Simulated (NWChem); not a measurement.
Something may be wrong with this NWChem 7.3.0 calculation of SnS2 (Berndtite-2T).

The input run.py:

```python
from ase.io import read
from ase.calculators.nwchem import NWChem

atoms = read("SnS2.xyz")
atoms.calc = NWChem(
    label="nwchem",
    theory="pspw",
    memory="1800 mb",
    center=False, autosym=False, autoz=False,
    nwpw={
        "simulation_cell": {
                "ngrid": "36 36 54"
        },
        "xc": "hse06",
        "cutoff": "51.0",
        "ewald_ncut": "8",
        "ewald_rcut": "3.0",
        "pseudopotentials": "\n    S library TM\n    Sn library TM\n  end",
        "cg": "grassman",
        "loop": "10 10",
        "tolerances": "1e-08 1e-08",
        "virtual": "4"
    },
    set={},
)
energy = atoms.get_potential_energy()
forces = atoms.get_forces()
print(f"energy {energy:.6f} eV")
for a, f in zip(atoms, forces):
    print(f"{a.symbol:2s} {f[0]:10.5f} {f[1]:10.5f} {f[2]:10.5f}")
```

SnS2.xyz

```xyz
3
Lattice="3.6390000000 0.0000000000 0.0000000000 -1.8195000000 3.1514664444 0.0000000000 0.0000000000 0.0000000000 5.8680000000" Properties=species:S:1:pos:R:3 pbc="T T T"
Sn     0.1051088760      0.0923568756      0.0183551040
S      1.6924079250      1.1413035728      4.4383204800
S      0.0701198910      2.0202664730      1.5718787640
```

Potentials or basis: NWChem's TM library (Troullier-Martins).

Command:

```sh
$ ASE_NWCHEM_COMMAND="nwchem PREFIX.nwi > PREFIX.nwo" python run.py
```

Output:

```text
energy -726.719051 eV
Sn   -0.22790   -0.27567    0.27974
S     1.18980   -0.00519    2.24884
S    -0.34926    1.02176   -3.28037
```

**Question.** What happened, and what is wrong with the input?

**Answer.** The run converged. The input holds a flaw that was put in on purpose: a functional's name that the program doesn't know, for which it runs LDA without a word (xc = hse06). The program doesn't stop on it, so the numbers can't be trusted though the run ends normally.

Timing: the TPSS single point behind this needed 16 s of wall time on one thread of Intel Xeon 6975P-C (Granite Rapids). The host was shared with other jobs.
